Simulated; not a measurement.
A 6-atom cell of CaC2 (C2/c) from a materials database at its r2SCAN geometry, run at 2 levels of theory. Spin-unpolarised throughout; all numbers are computed.

The PBE0 input:
```yaml
crystal:
  lattice:
    - [3.2966688909, -2.0839641852, 0.0202741007]
    - [3.2966688909, 2.0839641852, 0.0202741007]
    - [-2.1537100132, 0.0, 7.0064745845]
  atoms:
    - { symbol: Ca, position: [0.1772106441, 0.8227893559, 0.75] }
    - { symbol: Ca, position: [0.8227893559, 0.1772106441, 0.25] }
    - { symbol: C, position: [0.4228699356, 0.1424405767, 0.5592488037] }
    - { symbol: C, position: [0.8575594233, 0.5771300644, 0.9407511963] }
    - { symbol: C, position: [0.1424405767, 0.4228699356, 0.0592488037] }
    - { symbol: C, position: [0.5771300644, 0.8575594233, 0.4407511963] }
kpoints:
  mp_grid: { grid: [4, 4, 2] }
  band_path:
    path:
      - [0.0, 0.0, 0.0]
      - [-0.358928196, 0.358928196, 0.0]
      - [-0.641071804, -0.358928196, 0.0]
      - [-0.5, -0.5, 0.0]
      - [-0.5, -0.5, 0.5]
      - [-0.669284586, -0.330715414, 0.5]
      - [-0.330715414, 0.330715414, 0.5]
      - [0.0, 0.0, 0.5]
      - [-0.5, 0.0, 0.5]
      - [0.21875, -0.229167, 0.0]
    npoints: 1
hamiltonian:
  xc: pbe0
scf:
  occupations: { method: fixed }
  n_extra_bands: 5
output:
  forces: true
  stress: true
  eigenvalues: true
  write_density: true
  write_potential: true
  elf: true
  volumetric_format: npy
```

Main results, then, where recorded, the levels near the gap in eV from the Fermi energy (columns number the bands from 0), one row a point of the path (Γ, C, C₂, Y₂, M₂, D, D₂, A, L₂, (0.219, -0.229, 0)):
```
Crystal: 6 atoms, lattice volume = 96.453 Å³
Symmetry: 4 space group operations
Space group: C2/c (ITA 15)
```
```
Basis set: ecut = 420 eV, 1877 PW (Γ)
k-points: 14 of 32
SCF 1 stopped early in 3 iterations: F = -4637.442324 eV  dr2 = 6.07e-5
SCF 2 stopped early in 6 iterations: F = -4639.860979 eV  dr2 = 1.25e-6
hybrid outer 1: dexx = +2.095e-2 eV, tail = 5.38e-5 eV
SCF 3 converged in 6 iterations: F = -4639.861404 eV  dr2 = 2.75e-10
hybrid outer 2: dexx = +3.286e-6 eV, tail = 3.08e-8 eV, Δε = 2.32e-3 eV, ΔF = 3.42e-3 eV/Å
Free energy (F): -4639.861404 eV
Fermi energy:    3.066541 eV
--- Forces (eV/Å), atoms counted from 1 ---
  atom   1  Ca      0.00000    -0.02802      0.00000
  atom   2  Ca      0.00000      0.02802      0.00000
  atom   3  C     -0.02571    -0.22822    -0.22323
  atom   4  C       0.02571    -0.22822      0.22323
  atom   5  C     -0.02571      0.22822    -0.22323
  atom   6  C       0.02571      0.22822      0.22323
--- Stress (GPa, compression-positive) ---
        0.373311       0.000000      -0.161693
        0.000000      -0.515898       0.000000
       -0.161693       0.000000      -0.411666
  P = ⅓ Tr σ = -0.1848 GPa (-1.848 kbar)
```
```tsv
band_15	band_16	band_17	band_18	band_19	band_20
-0.595	-0.593	-0.051	5.497	6.399	6.661
-1.210	-0.538	-0.255	5.619	7.525	7.550
-1.210	-0.538	-0.255	5.619	7.525	7.550
-0.916	-0.878	-0.758	4.031	7.742	8.126
-1.088	-0.614	-0.614	5.520	5.520	8.159
-1.425	-0.325	-0.325	6.784	6.784	7.722
-1.425	-0.325	-0.325	6.784	6.784	7.722
-0.498	-0.167	-0.167	6.123	6.123	6.945
-0.714	-0.655	-0.223	4.909	7.341	7.982
-0.974	-0.309	0.009	6.577	6.831	7.562
```

With PBE0 the valence top lies at k = (0.219, -0.229, 0) and the conduction bottom at Y₂, 4.02 eV higher; the smallest vertical gap, at Y₂, is 4.79 eV.

r2SCAN0. Against the first input these blocks differ (the band path and keys that only write files left aside):
```yaml
hamiltonian:
  xc: r2scan0
```

```
Basis set: ecut = 500 eV, 2443 PW (Γ)
k-points: 14 of 32
SCF 1 stopped early in 3 iterations: F = -4650.876411 eV  dr2 = 4.11e-4
SCF 2 stopped early in 6 iterations: F = -4649.908810 eV  dr2 = 6.12e-7
hybrid outer 1: dexx = +1.194e-2 eV, tail = 2.43e-5 eV
SCF 3 converged in 5 iterations: F = -4649.908994 eV  dr2 = 8.56e-10
hybrid outer 2: dexx = +1.340e-6 eV, tail = 1.44e-8 eV, Δε = 1.58e-3 eV, ΔF = 4.87e-3 eV/Å
Free energy (F): -4649.908994 eV
Fermi energy:    2.903324 eV
--- Forces (eV/Å), atoms counted from 1 ---
  atom   1  Ca      0.00000    -0.00356      0.00000
  atom   2  Ca      0.00000      0.00356      0.00000
  atom   3  C     -0.07908    -0.53700    -0.50978
  atom   4  C       0.07908    -0.53700      0.50978
  atom   5  C     -0.07908      0.53700    -0.50978
  atom   6  C       0.07908      0.53700      0.50978
--- Stress (GPa, compression-positive) ---
        0.178802       0.000000      -0.235382
        0.000000      -1.503507       0.000000
       -0.235382       0.000000      -1.442539
  P = ⅓ Tr σ = -0.9224 GPa (-9.224 kbar)
```
```tsv
band_15	band_16	band_17	band_18	band_19	band_20
-0.601	-0.554	0.000	5.746	6.683	6.924
-1.185	-0.551	-0.259	5.862	7.825	7.880
-1.185	-0.551	-0.259	5.862	7.825	7.880
-0.890	-0.883	-0.771	4.242	8.040	8.490
-1.056	-0.623	-0.623	5.761	5.761	8.495
-1.402	-0.333	-0.333	7.070	7.070	8.034
-1.402	-0.333	-0.333	7.070	7.070	8.034
-0.453	-0.138	-0.138	6.376	6.376	7.229
-0.679	-0.666	-0.225	5.148	7.668	8.284
-0.940	-0.303	0.004	6.861	7.116	7.870
```

r2SCAN0 gives an indirect gap of 4.24 eV, from k = (0.219, -0.229, 0) to Y₂; the least direct gap is 5.01 eV at Y₂. The mean pressure at these positions is -0.9 GPa, compression counted positive. (The program warns that its thresholds are loose for a hybrid's stress.)

Totals of different functionals can't be compared.

The meshes of the hybrids are coarse, so their gaps aren't converged to the digits shown.

Wall times with 6 atoms in the input: PBE band structure, 4.1 s; PBE relaxation, 10 s; r2SCAN relaxation, 30 s; PBE0 single point, 34 s; r2SCAN0 single point, 52 s. They ran on 4 threads of Arm Neoverse V1. Launch command: `dft run input.yaml --threads 4 --pin off --max-ram 5529MiB --backend cpu --events-out ev --progress --plain --runs-dir out`. The times give a sense of scale, and aren't a controlled comparison. The hosts were shared with other jobs. The program was a development build.
